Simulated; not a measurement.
TlBr, 2 atoms in the cell. It takes space group Pm-3m (No. 221, cubic). Conventional cell: a = 3.980 Å, b = 3.980 Å, c = 3.980 Å, α = 90.00°, β = 90.00°, γ = 90.00°. Around Tl (site symmetry m-3m) lie 8 Br at 3.45 Å. Br (site symmetry m-3m) has 8 Tl at 3.45 Å as nearest neighbours. 

| Quantity | Value |
| --- | --- |
| Program | unnamed code |
| Task | relaxation of cell and atoms |
| Functional | PBEsol |
| Potentials or basis | all-electron LAPW, scalar-relativistic |
| Basis error allowed | 0.001 eV/atom |
| k mesh | 7 × 7 × 7 |
| Occupations | fermi-dirac, width 0.05 eV |
| Spin | no spin polarisation |
| Target pressure | 30 GPa |

Potentials or basis: all-electron LAPW, scalar-relativistic.

The run is started by

```console
$ dft run input.yaml --threads 1 --pin off --max-ram 3072MiB --backend cpu --events-out ev --progress --plain --runs-dir out
```

Hardware: 1 thread of Arm Neoverse N1, with other jobs on the host.

Problem. How long does it take, and how much memory?

Solution. It took 46 s on 1 thread of Arm Neoverse N1 (shared host), peak memory 0.28 GiB. Counts: scf iterations 43, plane waves 251, k points 20, bands 36, ion steps 7.
